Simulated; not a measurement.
The system is TiAu.

```
Au Ti
1.0
     4.61507    0.00000    0.00000
     0.00000    2.95519    0.00000
     0.00000    0.00000    4.94751
Au Ti
2 2
Direct
  0.75000 0.50000 0.67589
  0.25000 0.50000 0.32411
  0.75000 0.00000 0.17981
  0.25000 0.00000 0.82019
```

The cell is a database's computed one.

Base run:

```yaml
Program: an electronic-structure code
Functional: RPBE
Potentials_or_basis: built-in PAW
Cutoff: "420 eV (not typed: the program's choice for these potentials)"
k_mesh: 6 × 9 × 6
Occupations: fermi-dirac, width 0.05 eV
Spin: no spin polarisation
```

Its results: band gap on the k mesh none (metal or under the smearing width); pressure 4.2 GPa; largest force 0.263 eV/Å.

Q: The run is repeated on the same cell with these changes: functional from RPBE to LDA. What comes out?

A: Band gap on the k mesh none (metal or under the smearing width); pressure -10.3 GPa; largest force 0.334 eV/Å.

LDA binds more tightly than RPBE, so the same cell stands under less pressure.

Caveats: spin-orbit coupling is left out, which moves the levels of the heavy elements; the PAW data sets come from PBE, with cores solved anew for the run's functional, which leaves a small shift of forces and pressure.

Wall times with 4 atoms in the input: RPBE band structure, 9.2 s; LDA band structure, 9.4 s. They ran on 2 threads of Intel Xeon Platinum 8259CL (Skylake/Cascade Lake). Each time covers all that its run computed. The hosts were shared, and the program was a development build.
